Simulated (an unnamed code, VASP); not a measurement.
This is a calculation of Sr3SnO for VASP 6.6.1.

File INCAR:

```
ALGO = Normal ; EDIFF = 1E-6
EDIFFG = -0.01 ; ENCUT = 600
GGA = PS ; IBRION = 2
ISIF = 3 ; ISMEAR = -1
LASPH = True ; LCHARG = False
LREAL = False ; LWAVE = False
NELM = 60 ; NSW = 40
PREC = Accurate ; SIGMA = 0.05
```

File KPOINTS:

```
k-points
0
Gamma
  5 5 5
```

File POSCAR:

```
Sr3SnO
1.0
    5.1200000000      0.0000000000      0.0000000000
    0.0000000000      5.1200000000      0.0000000000
    0.0000000000      0.0000000000      5.1200000000
Sn Sr O
1 3 1
Direct
    0.0000000000      0.0000000000      0.0000000000
    0.5000000000      0.5000000000      0.0000000000
    0.5000000000      0.0000000000      0.5000000000
    0.0000000000      0.5000000000      0.5000000000
    0.5000000000      0.5000000000      0.5000000000
```

Potentials or basis: VASP PAW PBE potentials, release 64 (Sn_d, Sr_sv, O).

Launch:

```sh
$ cat potpaw_PBE.64/Sn_d/POTCAR potpaw_PBE.64/Sr_sv/POTCAR potpaw_PBE.64/O/POTCAR > POTCAR
$ mpirun -np 1 vasp_std > vasp.out
```

Task: Set up the same calculation for the unnamed code. Potentials there: unnamed-code PAW.

Result: As run (the cutoff follows the program's own potentials):

Contents of input.yaml:

```yaml
crystal:
  lattice:
    - [5.12, 0.0, 0.0]
    - [0.0, 5.12, 0.0]
    - [0.0, 0.0, 5.12]
  atoms:
    - { symbol: Sn, position: [0.0, 0.0, 0.0] }
    - { symbol: Sr, position: [0.5, 0.5, 0.0] }
    - { symbol: Sr, position: [0.5, 0.0, 0.5] }
    - { symbol: Sr, position: [0.0, 0.5, 0.5] }
    - { symbol: O, position: [0.5, 0.5, 0.5] }
hamiltonian:
  xc: pbesol
  pseudopotentials: { kind: paw }
kpoints:
  mp_grid: { grid: [5, 5, 5] }
scf:
  occupations: { method: fermi_dirac, width: 0.05 }
output:
  forces: true
  stress: true
relax:
  f_tol: 0.01
  max_steps: 40
  cell: { stress_tol: 0.05 }
```

Potentials or basis: unnamed-code PAW.

The run is started by

```bash
$ dft run input.yaml --threads 2 --pin off --max-ram 5120MiB --backend cpu --events-out ev --progress --plain --runs-dir out
```

Both were run:

|  | VASP | unnamed code | unnamed code less VASP |
| --- | --- | --- | --- |
| relaxed volume (Å³/atom) | 26.50 | 26.40 | -0.100 |
| relaxed cell length with the largest relative difference (Å) | 5.098 | 5.092 | -0.0064 |
| energy change over the relaxation (meV/atom) | -1 | -1 | -0.5 |

Caveats: the PAW data sets were made with another functional, which shifts forces and pressure a little (VASP); the plane-wave basis is chosen anew once the cell has moved, so the energies of steps on either side of that aren't comparable (unnamed code); the PAW data sets come from PBE, with cores solved anew for the run's functional, which leaves a small shift of forces and pressure (unnamed code).

Run times:

- unnamed code: 23 s of wall time on 2 threads of an AMD EPYC 7571, started by `dft run input.yaml --threads 2 --pin off --max-ram 5120MiB --backend cpu --events-out ev --progress --plain --runs-dir out`.

Each time is that of a single run on a host shared with other jobs, which can slow it. The unnamed code's time covers its whole relaxation, of 4 steps. The unnamed code was a development build. These times show the scale of the cost.
